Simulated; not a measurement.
Run times of several calculations on CsZr2P3O12

Cell: 36 atoms, space group R-3c, a = 9.666 Å, b = 9.666 Å, c = 9.666 Å, α = 52.67°, β = 52.67°, γ = 52.67°.

All runs are DFT with the program on 1 thread of Arm Neoverse V2 (aarch64; 8 cores open to the job, memory cap 3.0 GiB, no GPU), a shared host.

(1) Rank the runs by wall time, shortest first.
A. relaxation of the ions, PBE, 420 eV, 3×3×3 k-points, smearing 0.02 eV
B. single point at relaxed positions, r2SCAN, 500 eV, 3×3×3 k-points, smearing 0.02 eV
C. single point, PBE, 420 eV, 3×3×3 k-points, smearing 0.02 eV

Answers

(1) C (67 s, 1.3 GiB), B (2.2 min, 2.6 GiB), A (4 min, 1.2 GiB).
